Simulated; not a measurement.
# Review of an SCF result for MnPt3

We look at MnPt3: an experimental structure (space group Pm-3m, primitive cell doubled), with 8 atoms per cell. Source: COD entry 1523341; the sample's temperature and pressure aren't taken into account, and it need not be the stable phase.

These are results of a development build ahead of 0.2.0, DFT, PBE, PAW, plane waves, scalar-relativistic, not measurements.

```yaml
crystal:
  lattice:
    - [3.9, 0.0, 0.0]
    - [0.0, 7.8, 0.0]
    - [0.0, 0.0, 3.9]
  atoms:
    - { symbol: Mn, position: [0.0, 0.0, 0.0] }
    - { symbol: Mn, position: [0.0, 0.5, 0.0], spin: 4.5 }
    - { symbol: Pt, position: [0.0, 0.25, 0.5] }
    - { symbol: Pt, position: [0.0, 0.75, 0.5] }
    - { symbol: Pt, position: [0.5, 0.0, 0.5] }
    - { symbol: Pt, position: [0.5, 0.5, 0.5] }
    - { symbol: Pt, position: [0.5, 0.25, 0.0] }
    - { symbol: Pt, position: [0.5, 0.75, 0.0] }
magnetization:
  spin_polarized: true
hamiltonian:
  xc: pbe
  pseudopotentials: { kind: paw }
basis:
  ecutwfc: 420
kpoints:
  mp_grid: { grid: [6, 3, 6] }
scf:
  occupations: { method: fermi_dirac, width: 0.1 }
  lower_state_search: "off"
output:
  forces: true
  stress: true
```

Wall time and machine: 23 s on 2 threads of Intel(R) Xeon(R) 6975P-C, on a shared host, peak memory 0.66 GiB.

The end of the output:

```
SCF converged after 32 iterations
an eigenvalue changed by more than its tolerance at an iteration that met the thresholds in force, so the SCF went on 2 times, its first undamped step at iteration 29: the last check found none over its tolerance
Magnetization: 0.0000 μB (69.0000 up, 69.0000 down)
Absolute magnetization: 8.2629 μB (∫|ρ↑−ρ↓|, with the PAW one-centre terms)
Spin contamination: 4.2421 ħ² per cell (⟨S²⟩ above its minimum at these occupations)
Per-site moments (μB) at R_I (Å): [(-3.7359, 1.1375), (3.7359, 1.1375), (6.7831e-6, 1.1375), (6.7831e-6, 1.1375), (-0.0615, 1.1375), (0.0615, 1.1375), (6.7831e-6, 1.1375), (6.7831e-6, 1.1375)]
Free energy (F): -82938.515687 eV
Harris-Foulkes:  -82938.515687 eV  (|F-HF|=1.64e-9)
Internal energy: -82938.240921 eV  (E = F + TS)
E sigma→0 (E₀):  -82938.378304 eV
Entropy (-TS):   -0.274766 eV (-34.346 meV/atom)
Fermi energy:    21.484287 eV
--- Forces (eV/Å), atoms counted from 1 ---
  atom   1  Mn    -0.00000000     0.00000000     0.00000000
  atom   2  Mn    -0.00000000     0.00000000     0.00000000
  atom   3  Pt     0.00000000    -0.00000818     0.00000000
  atom   4  Pt     0.00000000     0.00000818     0.00000000
  atom   5  Pt     0.00000000     0.00000000     0.00000000
  atom   6  Pt     0.00000000     0.00000000     0.00000000
  atom   7  Pt     0.00000000    -0.00000818     0.00000000
  atom   8  Pt     0.00000000     0.00000818     0.00000000
--- Stress (GPa, compression-positive) ---
        4.999333       0.000000       0.000000
        0.000000       5.001508       0.000000
        0.000000       0.000000       4.999333
  P = ⅓ Tr σ = 5.0001 GPa (50.001 kbar)
```

The mesh is too coarse to rank close states of a metal with certainty: differences of some tens of meV/atom may change, at times in sign.

Site moments are taken inside atomic spheres and don't add up to the total.

Would you trust this as the ground state? If a lower solution is known, describe it.

No, on this mesh. A state 5.1 meV/atom (0.041 eV per cell) lower exists in this cell: ferromagnetic, site moments Mn1 3.75, Mn2 3.75 μB, total 8.37 μB per cell, no gap on the k-mesh. It was reached from: parallel moments, default search for lower states [Mn1 4.50, Mn2 4.50 μB]; parallel moments, spin not held back in the first iterations, no switch to direct minimisation [Mn1 4.50, Mn2 4.50 μB]. Signs that this run gave and the runs to the lower state didn't: a notice that the order of the start wasn't kept. This multiple of the primitive cell fits some opposed orders; other multiples fit others. “Lowest” means lowest among the runs made in this cell.
